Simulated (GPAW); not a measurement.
Crystal: InAs.

```xyz
4
Lattice="4.3114 0.0000 0.0000 -2.1557 3.7338 0.0000 0.0000 0.0000 7.0888" Properties=species:S:1:pos:R:3 pbc="T T T"
In    0.0000    2.4892    0.0042
In    2.1557    1.2446    3.5486
As    0.0000    2.4892    2.6577
As    2.1557    1.2446    6.2021
```

Measurements of this composition are mostly on another form, of space group No. 216.

* Program: GPAW 26.7.0
* Task: relaxation of cell and atoms
* Functional: PBE
* Potentials or basis: GPAW PAW data sets (gpaw-data 1.2.1)
* Cutoff: 600 eV
* Basis: pw
* k mesh: 5 × 5 × 3
* Occupations: fermi-dirac, width 0.05 eV
* Spin: no spin polarisation

At the start: pressure 1.8 GPa; volume 28.53 Å³/atom.

**Question.** How do energy, volume and symmetry change on relaxing?

**Answer.** Over 6 steps the energy falls by 5.7 meV/atom and the volume is 29.43 Å³/atom (+3.2 %); space group P6_3mc (No. 186, to 0.05 Å).

The path:
```csv
step,energy change (eV),largest force (eV/Å),pressure (GPa),volume (Å³)
1,0.0000,0.0227,1.85,114.11
2,-0.0032,0.0182,1.70,114.40
3,-0.0087,0.0101,1.44,114.94
4,-0.0149,0.0002,1.07,115.71
5,-0.0201,0.0092,0.64,116.65
6,-0.0229,0.0152,0.18,117.71
```

Final structure:
```yaml
crystal:
  lattice:
    - [4.35747, 0.00000, 0.00000]
    - [-2.17873, 3.77368, 0.00000]
    - [0.00000, 0.00000, 7.15834]
  atoms:
    - { symbol: In, position: [0.33333, 0.66667, 0.00084] }
    - { symbol: In, position: [0.66667, 0.33333, 0.50084] }
    - { symbol: As, position: [0.33333, 0.66667, 0.37466] }
    - { symbol: As, position: [0.66667, 0.33333, 0.87466] }
```

Caveat: the real-space grid changes only in steps as the cell moves.

Timing: the PBE cell relaxation behind this (4 atoms in its input) took 2.4 min (wall time) on one thread of Arm Neoverse V2. The host was shared with other jobs, which can slow a run.
